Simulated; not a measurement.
# YbSn3, space group Pm-3m: a convergence test of the k-point mesh

Program: an electronic-structure code, Python API.

At the Python prompt:
```pycon
>>> import dft as az
>>> config = {
...     "occupations": "methfessel_paxton",
...     "smearing_width": 0.05,
...     "cutoff": 420,
... }
>>> cell = (
...     az.Lattice.of((4.861, 0.0, 0.0), (0.0, 4.861, 0.0), (0.0, 0.0, 4.861))
...     .atom("Yb", (0.0, 0.0, 0.0))
...     .atom("Sn", (0.0, 0.5, 0.5))
...     .atom("Sn", (0.5, 0.0, 0.5))
...     .atom("Sn", (0.5, 0.5, 0.0))
... )
>>> len(cell.resolved().sites)
4
>>> calculation = (
...     cell.calculation()
...     .functional(az.Functional.PBE)
...     .occupations(config["occupations"], width=config["smearing_width"])
...     .accuracy("low")
...     .basis(config["cutoff"], density_ratio=4)
...     .stress()
... )
>>> rows = []
>>> for value in [(2, 2, 2), (3, 3, 3), (4, 4, 4), (5, 5, 5), (6, 6, 6)]:
...     summary = calculation.kpoints(mesh=value).run(threads=1).report
...     rows.append((value, summary["free_energy_ev"] / len(summary["lattice"]["sites"]), summary["n_iterations"], sum(summary["stress_gpa"][i][i] for i in range(3)) / 3, summary["n_kpoints"]))
...

>>> print("        mesh   F/atom (eV)    iterations       P (GPa)      k-points")
        mesh   F/atom (eV)    iterations       P (GPa)      k-points
>>> for row in rows:
...     print(f"{str(row[0]):>12s}  {row[1]:12.5f}  {row[2]:12d}  {row[3]:12.3f}  {row[4]:12d}")
...
   (2, 2, 2)   -7966.98026             9        -1.927             4
   (3, 3, 3)   -7967.34223             9        -4.648             4
   (4, 4, 4)   -7967.28384             7        -3.342            10
   (5, 5, 5)   -7967.27225            10        -3.451            10
   (6, 6, 6)   -7967.30382             8        -3.350            20
>>> # differences from the last row
>>> for row in rows[:-1]:
...     shift = 1000 * (row[1] - rows[-1][1])
...     print(f"{row[0]}: {shift:+.2f} meV/atom" + ("  (within 1 meV)" if abs(shift) < 1 else ""))
...
(2, 2, 2): +323.56 meV/atom
(3, 3, 3): -38.41 meV/atom
(4, 4, 4): +19.98 meV/atom
(5, 5, 5): +31.57 meV/atom
```

Semilocal functionals put the nearly full 4f shell of Yb too close to the Fermi level. Pressure is positive in compression. The structure is a deposited one; some such entries were measured under pressure or heat, so a shift against it needn't be the functional's error alone. Shifts are counted from the finest mesh, which is itself no proven limit. Timing: 14 s on 1 thread of Intel(R) Xeon(R) Platinum 8375C CPU @ 2.90GHz (Ice Lake) (shared host), peak memory 0.47 GiB.

(Lines on the test bed's own set-up are left out of the output.)
